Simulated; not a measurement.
Crystal: ScAs.

```xyz
2
Lattice="0.0000 2.7320 2.7320 2.7320 0.0000 2.7320 2.7320 2.7320 0.0000" Properties=species:S:1:pos:R:3 pbc="T T T"
As    2.7320    2.7320    2.7320
Sc    0.0000    0.0000    0.0000
```

Base run:

| Property | Result |
| --- | --- |
| Program | unnamed code |
| Functional | LDA |
| Potentials or basis | built-in PAW |
| Cutoff | 420 eV (not typed: the program's choice for these potentials) |
| k mesh | 8 × 8 × 8 |
| Occupations | fermi-dirac, width 0.05 eV |
| Spin | no spin polarisation |

Its results: band gap on the k mesh none (metal or under the smearing width); pressure -5.3 GPa.

After a change of settings the same cell gave: band gap on the k mesh none (metal or under the smearing width); pressure 1.0 GPa. Which change was it?
A. k mesh from 8 × 8 × 8 to 6 × 6 × 6; spin from no spin polarisation to spin-orbit coupling, no magnetisation; potential files from those of the base run to others of the same set
B. functional from LDA to PBE; occupations from fermi-dirac, width 0.05 eV to gaussian, width 0.011 eV
C. functional from LDA to HSE06; k mesh from 8 × 8 × 8 to 4 × 4 × 4
D. functional from LDA to PBEsol

B.

Caveats: the PAW data sets come from PBE, with cores solved anew for the run's functional, which leaves a small shift of forces and pressure (some runs).

Wall times with 2 atoms in the input: PBE single point, 0.4 s; PBE band structure, 0.89 s; PBEsol band structure, 0.9 s; LDA band structure, 1.2 s; LDA band structure with spin-orbit coupling, 4.5 s; HSE06 band structure, 51 s. They ran on 2 threads of Intel Xeon 6975P-C (Granite Rapids). This isn't a like-for-like benchmark. The hosts were shared, so the times are rough. The program was a development build.
